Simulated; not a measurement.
Runs of the program on MgS (Niningerite). Symmetry: Fm-3m, No. 225, cubic system. Conventional cell: a = 5.203 Å, b = 5.203 Å, c = 5.203 Å, α = 90.00°, β = 90.00°, γ = 90.00°. Around S (site symmetry m-3m) lie 6 Mg at 2.60 Å. Around Mg (site symmetry m-3m) lie 6 S at 2.60 Å.

| task | level | cutoff (eV) | gap on the mesh (eV) | pressure (GPa) | V0 of scaled cells (Å³/atom) | B0 (GPa) |
| --- | --- | --- | --- | --- | --- | --- |
| equation of state | LDA | - | - | - | 16.87 | 83 |
| band structure | LDA | 184 | 2.69 | -3.3 | - | - |
| band structure | PBEsol | 184 | 2.83 | (a) | - | - |
| equation of state | r2SCAN | - | - | - | (b) | 80 |
| band structure | r2SCAN | 184 | 3.59 | 0.0 | - | - |

Alike in all rows: potentials or basis all-electron LAPW, scalar-relativistic; no spin polarisation; cell as given; k mesh 9 × 9 × 9; smearing fermi-dirac 0.05 eV; basis error allowed 0.001 eV/atom.

Estimate the missing entries.

(a) -1.0; (b) 17.60.

Caveats: the mesh misses the band edges, which the band path finds closer together (some runs).

Runs at the PBE level aren't shown here.

Timing: 5 timed runs behind this (inputs of 2 atoms) needed 6.7 to 12 s of wall time each (median 8.3 s), on one thread of AMD EPYC 9B45 (Zen 5) or Arm Neoverse V1. The hosts were shared with other jobs. The program was a development build.
